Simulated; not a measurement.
Runs of the program on NaBi. The structure is tetragonal, space group P4/mmm (No. 123). The conventional cell has a = 3.405 Å, b = 3.405 Å, c = 4.867 Å, α = 90.00°, β = 90.00°, γ = 90.00°. Around Bi (site symmetry 4/mmm) lie 4 Bi at 3.41 Å and 8 Na at 3.42 Å. Na (site symmetry 4/mmm) is surrounded by 4 Na at 3.41 Å and 8 Bi at 3.42 Å. The cell is a database's computed one.

```tsv
task	level	spin	cell	k mesh	points for each segment of the path	gap on the mesh (eV)	pressure (GPa)	relaxed volume (Å³/atom)
relaxation of cell and atoms	PBEsol	off	relaxed	8 × 8 × 6	-	-	0.0	27.68
relaxation of cell and atoms	LDA	off	relaxed	8 × 8 × 6	-	none	0.0	26.46
band structure	PBEsol	off	as given	8 × 8 × 6	14	none	(a)	-
band structure	LDA	SOC, no magnetisation	as given	6 × 6 × 5	14	none	-1.2	-
```

Alike in all rows: potentials or basis built-in PAW; cutoff (eV) 420; smearing fermi-dirac 0.05 eV.

Fill in the values left out.

(a) -0.6.

Caveats: the PAW data sets come from PBE, with cores solved anew for the run's functional, which leaves a small shift of forces and pressure; spin-orbit coupling is left out, which moves the levels of the heavy elements (some runs); the plane-wave basis is chosen anew once the cell has moved, so the energies of steps on either side of that aren't comparable (some runs).

A k mesh can miss the band edges, and rows without SOC leave out spin-orbit coupling on Bi.

A gap of «none» marks a metal or a gap under the smearing width.

Runs at the PBE level aren't shown here.

Wall times with 2 atoms in the input: PBEsol band structure, 3.1 s; PBEsol cell relaxation, 4.8 s; LDA cell relaxation, 6.5 s; LDA band structure with spin-orbit coupling, 15 s. They ran on 2 threads of Arm Neoverse V1. The times give a sense of scale, and aren't a controlled comparison. The hosts were shared, so the times are rough. The program was a development build.
